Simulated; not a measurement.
# A point defect in Pt: Cu on a Pt site, part 2 of 3

A defect calculation: Cu on a Pt site in Pt, supercell of 27 sites.

DFT PBE, scalar-relativistic, plane waves, PAW. Earlier steps stand in the parts before.

## (4) Relaxing cell and atoms

The COD entry's cell or inner coordinates are ideal or old and differ from later refinements, so a difference from it is no clean test against experiment.

Contents of input.yaml:

```yaml
crystal:
  lattice:
    - [0.0, 1.9837499401, 1.9837499401]
    - [1.9837499401, 0.0, 1.9837499401]
    - [1.9837499401, 1.9837499401, 0.0]
  atoms:
    - { symbol: Pt, position: [0.0, 0.0, 0.0] }
basis:
  ecutwfc: 420
kpoints:
  mp_grid: { grid: [18, 18, 18] }
hamiltonian:
  xc: pbe
scf:
  occupations: { method: gaussian, width: 0.1 }
output:
  forces: true
  stress: true
  eigenvalues: true
relax:
  adjacent_minimum: "off"
  f_tol: 0.005
  max_steps: 80
  cell: { stress_tol: 0.05 }
```

Run with:

```sh
dft run input.yaml --threads 4 --pin off --max-ram 10240MiB --backend cpu --events-out ev --progress --plain --runs-dir out
```

The log of the run:

```text
Warning: RAYON_NUM_THREADS=4 ignored (pool sized by the plan → 4); use --threads N
Engine: dft, x86_64-unknown-linux-gnu
Pseudopotentials: kind: paw
Pseudopotential: Pt, paw, valence charge 18, recommended cutoff 420 eV (normal), Pt.paw
Functional definition: PBE
  parameter kappa = 0.804
  parameter beta = 0.06672455060314922
  exchange = pbe_x(kappa = kappa, mu = beta*pi^2/3)
  correlation = pbe_c(beta = beta)
Crystal: 1 atoms, lattice volume = 15.613 Å³
Basis set: ecut = 420 eV, 307 PW (Γ), exchange–correlation on 40×40×40 points (8 copies of the dense FFT grid, shifted against one another)
Bands: 13, of which v1, the nominal top of the filled ones, is band 9 counted from 1 (8 counted from 0)
Symmetry: 48 space group operations
Space group: Fm-3m (ITA 225), of the structure as read, at distance tolerance 2.5e-5 Å
k-points: 195 of 5832
Non-local potential: Pt, projectors of the file, l = 0: 3, l = 1: 2, l = 2: 2, l = 3: 1
PAW form: soft (Blöchl's): semilocal exchange-correlation on the pseudo side does not see the compensation charge
PAW one-centre angular grid: Pt, 590 points (default); XC on 64 Gauss nodes
Initial density: superposition of atomic densities (neutral atoms: chi_scale 0, normalization atom), corrected by the library's trained network
Initial wavefunctions: pseudopotential atomic-orbital guess
Functional: x = pbe(κ = 0.804, μ = 0.2195149727645171), c = pbe(β = 0.06672455060314922)
SCF iter   1: F=—  HF=-12523.015859 eV  |F-HF|=—  |Δ(HF+E_count)|=         —  Δρ=3.24e-3  dr2=2.60e-4  ethr=1.77e-3  ⟨swp⟩=5.0  Hψ=13819  notcnv=0
preconditioner: auto → none  [metal: Δε(μ)=0.003 eV  Ē_g=13.824 eV  σ=0.100 eV  W_gap=0.02  n_scr=8 (ndim 8)  ℏωp=29.7 eV  f_vac=0.000  D(μ)=2.24/eV (n_scr^D=26)  sad-step TF]
SCF iter   2: F=—  HF=-12523.016181 eV  |F-HF|=—  |Δ(HF+E_count)|=   3.22e-4  Δρ=1.80e-3  dr2=9.75e-5  ethr=1.45e-6  ⟨swp⟩=2.5  Hψ=5569  notcnv=0
SCF iter   3: F=—  HF=-12523.016359 eV  |F-HF|=—  |Δ(HF+E_count)|=   1.78e-4  Δρ=4.78e-4  dr2=3.64e-5  ethr=5.42e-7  ⟨swp⟩=2.0  Hψ=3535  notcnv=0
SCF iter   4: F=—  HF=-12523.016348 eV  |F-HF|=—  |Δ(HF+E_count)|=   1.09e-5  Δρ=1.38e-4  dr2=2.28e-6  ethr=2.02e-7  ⟨swp⟩=2.5  Hψ=3630  notcnv=0
iter 5 did not close the SCF: its close was put off for the readings that it lacked (scf_convergence_deferred on its scf_iter line)
SCF iter   5: F=-12523.016348 eV  HF=-12523.016348 eV  |F-HF|=7.66e-9  |Δ(HF+E_count)|=   2.35e-7  Δρ=2.22e-5  dr2=3.87e-8  ethr=1.27e-8  ⟨swp⟩=2.5  Hψ=3522  notcnv=0
SCF iter   6: F=-12523.016348 eV  HF=-12523.016348 eV  |F-HF|=2.78e-9  |Δ(HF+E_count)|=   7.16e-9  Δρ=5.51e-6  dr2=4.51e-9  ethr=2.15e-10  ⟨swp⟩=2.1  Hψ=8610  notcnv=0
SCF 1 converged in 6 iterations: F = -12523.016348 eV  dr2 = 4.51e-9
relax step   1: F+E_penalty+E_count = -12523.01634820 eV  Δ(F+E_penalty+E_count) = +0.000e0 eV  max|allowed force component| = 0.000e0 eV/Å  Δτ_max = 0.0000 Å  P = +0.487 GPa  Ω = 15.613 Å³  (6 SCF iters, dr2 threshold 1.00e-7 eV, accepted)
Crystal: 1 atoms, lattice volume = 15.700 Å³
Basis set: ecut = 420 eV, 331 PW (Γ), exchange–correlation on 40×40×40 points (8 copies of the dense FFT grid, shifted against one another)
Initial density: handed on by an earlier stage of this run
Initial wavefunctions: those handed on with the density
iter 1 solved again at ethr=7.82e-8 eV; its pass at ethr=3.10e-3 eV (dr2=1.41e-5 eV) is discarded
SCF iter   1: F=—  HF=-12523.016203 eV  |F-HF|=—  |Δ(HF+E_count)|=         —  Δρ=4.01e-4  dr2=1.84e-5  ethr=7.82e-8  ⟨swp⟩=2.0  Hψ=16136  notcnv=0
preconditioner: auto → none  [metal: Δε(μ)=0.003 eV  Ē_g=13.767 eV  σ=0.100 eV  W_gap=0.02  n_scr=8 (ndim 8)  ℏωp=29.6 eV  f_vac=0.000  D(μ)=2.26/eV (n_scr^D=26)]
SCF iter   2: F=—  HF=-12523.016199 eV  |F-HF|=—  |Δ(HF+E_count)|=   3.74e-6  Δρ=1.90e-4  dr2=1.98e-6  ethr=7.82e-8  ⟨swp⟩=2.0  Hψ=3491  notcnv=0
SCF iter   3: F=—  HF=-12523.016199 eV  |F-HF|=—  |Δ(HF+E_count)|=   8.33e-8  Δρ=7.64e-5  dr2=3.54e-7  ethr=1.10e-8  ⟨swp⟩=2.4  Hψ=4400  notcnv=0
SCF iter   4: F=-12523.016199 eV  HF=-12523.016199 eV  |F-HF|=7.40e-10  |Δ(HF+E_count)|=   5.39e-8  Δρ=5.26e-6  dr2=9.73e-10  ethr=5.56e-10  ⟨swp⟩=4.0  Hψ=7615  notcnv=0
SCF 2 converged in 4 iterations: F = -12523.016199 eV  dr2 = 9.73e-10
relax step   2: F+E_penalty+E_count = -12523.01619947 eV  Δ(F+E_penalty+E_count) = +1.487e-4 eV  max|allowed force component| = 0.000e0 eV/Å  Δτ_max = 0.0000 Å  P = -0.883 GPa  Ω = 15.700 Å³  energy of the carried Pulay correction = -3.902e-5 eV  (4 SCF iters, dr2 threshold 1.00e-7 eV, rejected (line search))
Crystal: 1 atoms, lattice volume = 15.644 Å³
iter 1 solved again at ethr=3.61e-8 eV; its pass at ethr=3.10e-3 eV (dr2=6.49e-6 eV) is discarded
SCF iter   1: F=—  HF=-12523.016381 eV  |F-HF|=—  |Δ(HF+E_count)|=         —  Δρ=2.62e-4  dr2=7.91e-6  ethr=3.61e-8  ⟨swp⟩=2.0  Hψ=16123  notcnv=0
preconditioner: auto → none  [metal: Δε(μ)=0.003 eV  Ē_g=13.804 eV  σ=0.100 eV  W_gap=0.02  n_scr=8 (ndim 8)  ℏωp=29.7 eV  f_vac=0.000  D(μ)=2.25/eV (n_scr^D=26)]
SCF iter   2: F=—  HF=-12523.016383 eV  |F-HF|=—  |Δ(HF+E_count)|=   1.79e-6  Δρ=1.23e-4  dr2=8.29e-7  ethr=3.61e-8  ⟨swp⟩=2.0  Hψ=3483  notcnv=0
SCF iter   3: F=—  HF=-12523.016381 eV  |F-HF|=—  |Δ(HF+E_count)|=   2.57e-6  Δρ=4.94e-5  dr2=1.47e-7  ethr=4.61e-9  ⟨swp⟩=2.4  Hψ=4408  notcnv=0
SCF iter   4: F=—  HF=-12523.016381 eV  |F-HF|=—  |Δ(HF+E_count)|=   1.73e-8  Δρ=3.19e-6  dr2=3.95e-10  ethr=8.19e-10  ⟨swp⟩=1.2  Hψ=2672  notcnv=0
SCF iter   5: F=—  HF=-12523.016381 eV  |F-HF|=—  |Δ(HF+E_count)|=  5.62e-10  Δρ=4.85e-7  dr2=1.10e-11  ethr=2.19e-12  ⟨swp⟩=2.1  Hψ=4262  notcnv=0
SCF iter   6: F=-12523.016381 eV  HF=-12523.016381 eV  |F-HF|=0.00e0  |Δ(HF+E_count)|=  1.82e-12  Δρ=6.01e-8  dr2=1.90e-13  ethr=1.00e-12  ⟨swp⟩=4.8  Hψ=8991  notcnv=0
SCF 3 converged in 6 iterations: F = -12523.016381 eV  dr2 = 1.90e-13
relax step   3: F+E_penalty+E_count = -12523.01638074 eV  Δ(F+E_penalty+E_count) = -3.254e-5 eV  max|allowed force component| = 0.000e0 eV/Å  Δτ_max = 0.0000 Å  P = -0.004 GPa  Ω = 15.644 Å³  energy of the carried Pulay correction = -1.385e-5 eV  (6 SCF iters, accepted)
Initial wavefunctions: pseudopotential atomic-orbital guess (no wavefunctions were taken with the density)
iter 1 solved again at ethr=3.03e-8 eV; its pass at ethr=3.10e-3 eV (dr2=5.45e-6 eV) is discarded
SCF iter   1: F=—  HF=-12523.016395 eV  |F-HF|=—  |Δ(HF+E_count)|=         —  Δρ=7.93e-5  dr2=2.13e-8  ethr=3.03e-8  ⟨swp⟩=2.9  Hψ=20111  notcnv=0
preconditioner: auto → none  [metal: Δε(μ)=0.003 eV  Ē_g=13.805 eV  σ=0.100 eV  W_gap=0.02  n_scr=8 (ndim 8)  ℏωp=29.7 eV  f_vac=0.000  D(μ)=2.25/eV (n_scr^D=26)]
SCF iter   2: F=—  HF=-12523.016397 eV  |F-HF|=—  |Δ(HF+E_count)|=   1.87e-6  Δρ=3.96e-5  dr2=5.24e-9  ethr=1.19e-10  ⟨swp⟩=1.7  Hψ=3073  notcnv=0
SCF iter   3: F=—  HF=-12523.016398 eV  |F-HF|=—  |Δ(HF+E_count)|=   6.19e-7  Δρ=7.36e-7  dr2=6.14e-11  ethr=2.91e-11  ⟨swp⟩=1.0  Hψ=2535  notcnv=0
SCF iter   4: F=-12523.016398 eV  HF=-12523.016398 eV  |F-HF|=1.82e-12  |Δ(HF+E_count)|=  3.64e-11  Δρ=1.63e-7  dr2=1.81e-12  ethr=1.00e-12  ⟨swp⟩=5.2  Hψ=10041  notcnv=0
SCF 4 converged in 4 iterations: F = -12523.016398 eV  dr2 = 1.81e-12
relax step   4: F+E_penalty+E_count = -12523.01639771 eV  Δ(F+E_penalty+E_count) = -1.697e-5 eV  max|allowed force component| = 0.000e0 eV/Å  Δτ_max = 0.0000 Å  P = -0.005 GPa  Ω = 15.644 Å³  stress off target by 5.30e-3 GPa  SCF on the basis re-selected at this cell (its energy is not comparable with the rows above)  (4 SCF iters)
basis re-selected at this cell: Δ(F+E_penalty+E_count) = -1.697e-5 eV, ΔP = -0.001 GPa vs the last step (what re-selecting the basis moved, of the pressure what is left beyond the Pulay correction that the steps carried, after the strain that the cell walked since its last selection, with what the two solves' SCF thresholds leave and, on support functions, any second-order correction that the steps lacked; it is no measure of the basis error at this ecutwfc). This SCF's stress stands 5.30e-3 GPa from its target on what of the cell is left free (relax.cell.stress_tol is 5.00e-2 GPa) and its largest allowed force component is 0.00e0 eV/Å (relax.f_tol is 5.00e-3 eV/Å): within both
SCF converged after 4 iterations
Free energy (F): -12523.016398 eV
Harris-Foulkes:  -12523.016398 eV  (|F-HF|=1.82e-12)
Internal energy: -12523.005154 eV  (E = F + TS)
E sigma→0 (E₀):  -12523.010776 eV
Entropy (-TS):   -0.011244 eV (-11.244 meV/atom)
Fermi energy:    22.286840 eV
--- Per-component energies (eV) ---
  E_band       = -145.363649
  E_kinetic    = 636.996399
  E_local      = -1509.428080  (includes V_loc(G=0)·N_el)
  E_nonlocal   = 199.798338
  E_hartree    = 559.072568
  E_xc         = -261.598828
  E_vxc        = -302.598895  (∫ρ·V_xc dr)
  E_paw        = -9453.889509  (= ΣΔE_a)
  E_vpaw       = -288.276692  (= ΣTr[D̂ρ^β])
  E_aug_tail   = 0.000204  (compensation charges beyond the density's cutoff)
  E_ewald      = -2693.956246
  E_smearing   = -0.011244  (= −TS)
  E_closure    = 0.000000  (closes the sum)
  Σ components = -12523.016398   (vs F -12523.016398, Δ=0.00e0)
--- Forces (eV/Å), atoms counted from 1 ---
  atom   1  Pt    -0.00000000     0.00000000     0.00000000
  max |Σ_I F_I| component: 1.34e-32 eV/Å
--- Stress (GPa, compression-positive) ---
       -0.005297      -0.000000      -0.000000
       -0.000000      -0.005297      -0.000000
       -0.000000      -0.000000      -0.005297
  P = ⅓ Tr σ = -0.0053 GPa (-0.053 kbar)
--- Band table (eV; the first three rows and the last of 195) ---
  k-point 0: bands = ["-76.0911", "-30.1071", "-30.1071", "-30.1071", "12.4573", "18.7029", "18.7029", "18.7029", "20.7369", "20.7369", "36.9935", "41.7317", "41.7317"]
  k-point 1: bands = ["-76.0903", "-30.1198", "-30.1090", "-30.1090", "12.5779", "18.6506", "18.7504", "18.7504", "20.7109", "20.7109", "37.1743", "41.0676", "41.9093"]
  k-point 2: bands = ["-76.0879", "-30.1563", "-30.1142", "-30.1142", "12.9290", "18.5162", "18.8746", "18.8746", "20.6557", "20.6557", "37.6631", "39.6739", "42.4243"]
  k-point 194: bands = ["-76.0542", "-30.4021", "-30.3613", "-30.2662", "16.8752", "17.5766", "18.4266", "20.4797", "22.7456", "29.1892", "29.6788", "31.0386", "34.0140"]
--- Relaxed structure (3 steps of the walk, 2 accepted, 1 SCFs on fresh bases) ---
  F+E_penalty+E_count = -12523.01639771 eV   max|allowed force component| = 0.000e0 eV/Å   (the final SCF, on the basis selected at the relaxed cell)
  cell:  # Å, volume = 15.6440 Å³
    - [-1.1464587074015077e-34, 1.9850550545184535, 1.9850550545184535]
    - [1.9850550545184535, -6.369215041119487e-35, 1.9850550545184535]
    - [1.9850550545184535, 1.9850550545184535, 0.0]
  atoms:
    - { symbol: Pt, position: [0.0, 0.0, 0.0] }
```

Wall time 3.2 s (4 threads of Intel Xeon Platinum 8259CL at 2.50GHz (Skylake/Cascade Lake), shared host); peak memory 0.4 GiB.

Relaxation path:

```
step  energy from step 1 (eV/cell)  largest force component (eV/Å)  pressure (GPa)  volume (Å³)
   1                        0.0000                          0.0000            0.49        15.61
   2                        0.0001                          0.0000           -0.88        15.70
   3                        0.0000                          0.0000            0.00        15.64
   4                       -0.0001                          0.0000           -0.01        15.64
```

Step 1 is the start. Step 4 repeats the geometry before it on a plane-wave basis chosen anew for that cell, so its energy need not be comparable with the rows above. Step 2 was tried and not accepted.

Lengths and angles in the start's conventional setting:

|  | before | after | change |
| --- | --- | --- | --- |
| a (Å) | 3.967 | 3.970 | +0.1 % |
| b (Å) | 3.967 | 3.970 | +0.1 % |
| c (Å) | 3.967 | 3.970 | +0.1 % |
| volume (Å³/atom) | 15.61 | 15.64 | +0.2 % |
| shortest distance (Å) | 2.805 | 2.807 | +0.1 % |
| space group (0.01 Å) | Fm-3m | Fm-3m | same |

The run keeps the 48 symmetry operations of the start, so it could not have lowered the symmetry.

## (5) The same system, input altered

Contents of input.yaml:

```yaml
crystal:
  lattice:
    - [0.0, 1.9850550545, 1.9850550545]
    - [1.9850550545, 0.0, 1.9850550545]
    - [1.9850550545, 1.9850550545, 0.0]
  atoms:
    - { symbol: Pt, position: [0.0, 0.0, 0.0] }
basis:
  ecutwfc: 420
kpoints:
  mp_grid: { grid: [18, 18, 18] }
hamiltonian:
  xc: pbe
  hubbard: { sites: [{ species: Pt, l: f, u_eff: 30.0 }] }
scf:
  occupations: { method: gaussian, width: 0.1 }
  max_iter: 100
output:
  forces: true
  eigenvalues: true
  stress: true
```

Run with:

```sh
dft run input.yaml --threads 4 --pin off --max-ram 10240MiB --backend cpu --events-out ev --progress --plain --runs-dir out
```

The log of the run:

```text
Error: inconsistent input (hamiltonian.hubbard.sites[].l, hamiltonian.hubbard.sites[].shell): hamiltonian.hubbard: the Pt pseudopotential carries no l=3 pseudo-atomic shell — pick an l its table provides
```

It took 4.1 s on 4 threads of Intel Xeon Platinum 8259CL at 2.50GHz (Skylake/Cascade Lake), shared host; peak memory 0.099 GiB.

## (6) Diagnosis

The run ended at the input check. It says: «inconsistent input (hamiltonian.hubbard.sites[].l, hamiltonian.hubbard.sites[].shell): hamiltonian.hubbard: the Pt pseudopotential carries no l=3 pseudo-atomic shell — pick an l its table provides»

Look at the input: hamiltonian.hubbard.sites is [{species: Pt, l: f, u_eff: 30.0}]. U was placed on a shell that is absent, full or empty, where it has nothing to correct.

Fix: delete hamiltonian.hubbard.sites.

(Continued in part 3 of 3.)
